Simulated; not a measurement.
**NbRh: stationary points along a deformation path**

These are results of an electronic-structure code, DFT r2SCAN, scalar-relativistic, plane waves, PAW, not measurements. Settings: plane waves to 500 eV, k-mesh 18×18×14 (Γ-centred), Gaussian smearing 0.15 eV. No spin polarisation. Energies are free energies at this smearing, counted from the undisturbed cell; pressure is positive in compression.

Reference structure (as given, not relaxed at this level; it stands at 3.9 GPa, and it needn't be the usual structure):

```
CELL_PARAMETERS angstrom
2.84200 0.00000 0.00000
0.00000 2.84200 0.00000
0.00000 0.00000 3.80900
ATOMIC_POSITIONS crystal
Nb 0.00000 0.00000 0.00000
Rh 0.50000 0.50000 0.50000
```

At fixed volume and fractional coordinates, lengths along (0.000, 0.000, 1.000) are scaled against those across it; ρ is that ratio over its starting value. V = 15.383 Å³/atom. Δσ is the stress along the axis less the mean stress across it (compression positive).

| ρ | ΔE (meV/atom) | Δσ (GPa) | space group |
| --- | --- | --- | --- |
| 0.800 | 232.9 | 15.78 | P4/mmm |
| 0.850 | 155.2 | 22.14 | P4/mmm |
| 0.920 | 52.7 | 16.70 | P4/mmm |
| 0.960 | 16.0 | 9.88 | P4/mmm |
| 1.000 | 0.0 | 2.23 | P4/mmm |
| 1.050 | 9.5 | -8.48 | P4/mmm |
| 1.100 | 48.9 | -17.86 | P4/mmm |
| 1.200 | 188.3 | -31.21 | P4/mmm |
| 1.300 | 380.0 | -44.65 | P4/mmm |

**Question.** How does the stress give the slope of the energy, and where is the energy stationary?

**Answer.** Along the path d ln(length) is 2/3 d ln ρ on the axis and −1/3 d ln ρ across it, so dE/d ln ρ = −(2/3) V Δσ: the energy falls with ρ where Δσ is positive. Δσ vanishes or changes sign between ρ = 1.000 and 1.050, a minimum (near 1.01 by linear interpolation). Pairs of stationary points between two samples would go unseen, and could change a minimum read from distant neighbours into a maximum.

**Question.** Integrate that slope from ρ = 1 to 1.200 by the trapezoid rule.

**Answer.** With V/N in Å³ and 1 eV/Å³ = 160.2 GPa the slopes at ρ = 1.000, 1.050, 1.100, 1.200 are -143, 543, 1143, 1998 meV/atom per unit of ln ρ. The steps add 9.8 + 39.2 + 136.6 = 185.6 meV/atom, against 188.3 from the energies; the trapezoid rule misses the curvature of the slope within each step.

In a metal these slopes depend on the k mesh and the smearing.

Time and hardware: 9 of the runs behind this (r2SCAN single point; inputs of 2 atoms) took 27 to 45 s of wall time each (median 36 s), on one thread of Arm Neoverse V1. Launch command: `dft run input.yaml --threads 1 --pin off --max-ram 2560MiB --backend cpu --events-out ev --progress --plain --runs-dir out`. The hosts were shared with other jobs. The program was a development build.
